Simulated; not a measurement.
Runs of the program on Ta2C. It takes space group P-3m1 (No. 164, trigonal). The conventional cell has a = 3.106 Å, b = 3.106 Å, c = 4.946 Å, α = 90.00°, β = 90.00°, γ = 120.00°. Ta (site symmetry 3m) is surrounded by 3 C at 2.18 Å. Around C (site symmetry -3m) lie 6 Ta at 2.18 Å.

```tsv
task	potentials or basis	k mesh	cutoff (eV)	smearing	basis error allowed	mesh quality	gap on the mesh (eV)	pressure (GPa)	largest force (eV/Å)
elastic constants	all-electron LAPW, scalar-relativistic	8 × 8 × 4	338	fermi-dirac 0.05 eV	0.002 eV/atom	coarse	none	-3.1	(a)
density of states	all-electron PAW datasets made for the crystal	10 × 10 × 6	460	fermi-dirac 0.05 eV	-	not flagged	none	-3.2	-
single point	all-electron LAPW, scalar-relativistic	6 × 6 × 4	316	fermi-dirac 0.03 eV	0.002 eV/atom	coarse	none	(b)	0.26
phonons	all-electron LAPW, scalar-relativistic	10 × 10 × 6	338	fermi-dirac 0.05 eV	0.002 eV/atom	not flagged	none	-	-
```

Alike in all rows: level PBEsol; no spin polarisation; cell as given.

**Question.** Estimate the missing entries.

**Answer.** (a) 0.04; (b) -3.3.

Caveats: some runs use coarse meshes; the k mesh is thin for a metal, which can move the energy by tens of meV per atom (some runs); a metal's response needs a denser mesh (some runs); the cell is more than 3 GPa from zero pressure, which shifts response properties (some runs); elastic constants of metals need much finer meshes, so these are rough (some runs); the program warned that the printed levels may be off, so bands, gaps and densities of states are rough (some runs).

A k mesh can miss the band edges, and the runs leave out spin-orbit coupling on Ta.

A gap of «none» marks a metal or a gap under the smearing width.

The runs don't all hold the same shells in valence.

Timing: 4 timed runs behind this took 13 s to 7.4 min of wall time each, on 2 threads of Intel Xeon Platinum 8375C (Ice Lake). Among them: PBEsol single point (3 atoms), 13 s; PBEsol elastic-constant run (3 atoms), 3.9 min; PBEsol phonon run, 7.4 min. Launch command: `dft run input.yaml --threads 2 --pin off --max-ram 8192MiB --backend cpu --events-out ev --progress --plain --runs-dir out`. The times give a sense of scale, and aren't a controlled comparison. The hosts were shared, and the program was a development build.
